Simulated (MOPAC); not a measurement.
# RM1 run of C4H6 (cyclobutene)

Aim: a geometry optimisation of C4H6 (cyclobutene). 

The calculation is run with MOPAC 23.2.5.

5 further runs of the same task are left out: 5 set aside as unsound or not needed.

### 1 Starting point

The species is C4H6 (10 atoms), meant as a singlet with charge 0. SMILES: `C1=CCC1`. All atoms were displaced at random from a relaxed shape. The run starts from this shape.

Bond lengths: C1–C2 1.321 Å, C2–C3 1.499 Å, C1–C4 1.513 Å, C3–C4 1.559 Å, C1–H5 1.111 Å, C2–H6 1.089 Å, C3–H7 1.116 Å, C3–H8 1.091 Å, C4–H9 1.081 Å, C4–H10 1.113 Å. Some angles: C1–C2–C3 94.6°, C2–C1–C4 94.5°, C2–C3–C4 86.0°, C1–C4–C3 85.0°, C1–C2–H6 133.6°, C3–C2–H6 131.8°, C2–C1–H5 134.3°, C4–C1–H5 131.1°, C2–C3–H7 115.7°, C2–C3–H8 117.1°.

### 2 A structure relaxation at RM1

input.mop

```
RM1 EF BONDS PRECISE CYCLES=300 DISP GNORM=0.05 AUX(PRECISION=6) THREADS=1
C4H6
C1=CCC1
C     -0.332650     1.011984    -0.369667
C     -1.091217     0.120788     0.242333
C      0.016817    -0.872623     0.425886
C      0.918063     0.161742    -0.314136
H     -0.516877     2.012334    -0.816176
H     -2.138598     0.103499     0.541288
H     -0.109956    -1.843934    -0.107872
H      0.315295    -1.101027     1.449689
H      1.735391     0.555662     0.273010
H      1.310649    -0.183047    -1.296626
```

Command:

```bash
$ mopac input.mop
```

Q: Predict the results. Wanted: total energy at the end; dipole moment; HOMO energy; LUMO energy; HOMO–LUMO gap; heat of formation.

Answer, from the run:

Level: RM1.

```
               quantity          value
total energy at the end   -21.49386 Eh
          dipole moment         0.15 D
            HOMO energy       -9.57 eV
            LUMO energy        1.45 eV
          HOMO–LUMO gap       11.02 eV
      heat of formation  35.8 kcal/mol
```

In words: At the final geometry: Bond lengths: C1–C2 1.345 Å, C2–C3 1.520 Å, C1–C4 1.520 Å, C3–C4 1.571 Å, C1–H5 1.075 Å, C2–H6 1.075 Å, C3–H7 1.099 Å, C3–H8 1.099 Å, C4–H9 1.099 Å, C4–H10 1.099 Å. Some angles: C1–C2–C3 94.3°, C2–C1–C4 94.3°, C2–C3–C4 85.7°, C1–C4–C3 85.7°, C1–C2–H6 136.3°, C3–C2–H6 129.5°, C2–C1–H5 136.3°, C4–C1–H5 129.5°, C2–C3–H7 115.8°, C2–C3–H8 115.8°. The optimisation took 21 steps and changed the energy by -0.086 eV. Experiment gives 0.13 D for the dipole moment (NIST CCCBDB), so the computed value is 0.02 D (14 %) too high. The measured heat of formation at 298 K is 37.5 kcal/mol (Active Thermochemical Tables); the method is off by -1.7 kcal/mol.

**Sources of the measured values.**

From NIST CCCBDB, for the gas: dipole moment 0.13 D.

Active Thermochemical Tables quotes, for the gas at 298.15 K: heat of formation 37.5 kcal/mol.

Run time: the MOPAC run behind this (10 atoms in its input) needed 0.08 s of wall time on one thread of AMD EPYC 9R14 (Zen 4). The host was shared, so the time is rough.
